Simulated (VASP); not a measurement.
Runs of VASP 6.6.1 on Li16TeO7 (a cell with a defect). The cell holds a defect, 24 atoms: a = 6.520 Å, b = 6.520 Å, c = 6.520 Å, α = 60.00°, β = 60.00°, γ = 60.00°. 

```csv
task,level,cell,gap on the mesh (eV),largest force (eV/Å)
electric field gradients,PBEsol,as given,(a),5.71
electric field gradients,PBE,as given,3.29,5.79
relaxation of the atoms,PBE,atoms relaxed,2.00,0.01
single point,PBE,as given,(b),0.03
```

Alike in all rows: potentials or basis VASP PAW PBE potentials, release 64 (Li_sv, Te, O); no spin polarisation; k mesh 4 × 4 × 4; cutoff (eV) 520; smearing fermi-dirac 0.01 eV.

**Question.** Fill in the values left out.

**Answer.** (a) 3.17; (b) 2.01.

Caveats: spin-orbit coupling is left out, which moves the levels of the heavy elements; the PAW data sets were made with another functional, which shifts forces and pressure a little (some runs).

A k mesh can miss the band edges, and the runs leave out spin-orbit coupling on Te.

Run times: 4 timed runs behind this (inputs of 24 atoms) took 2.4 to 12 min of wall time each, on one MPI rank of Intel Xeon Platinum 8488C (Sapphire Rapids). For example: PBE single point, 2.4 min; PBE relaxation, 12 min. This isn't a like-for-like benchmark. The hosts were shared with other jobs.
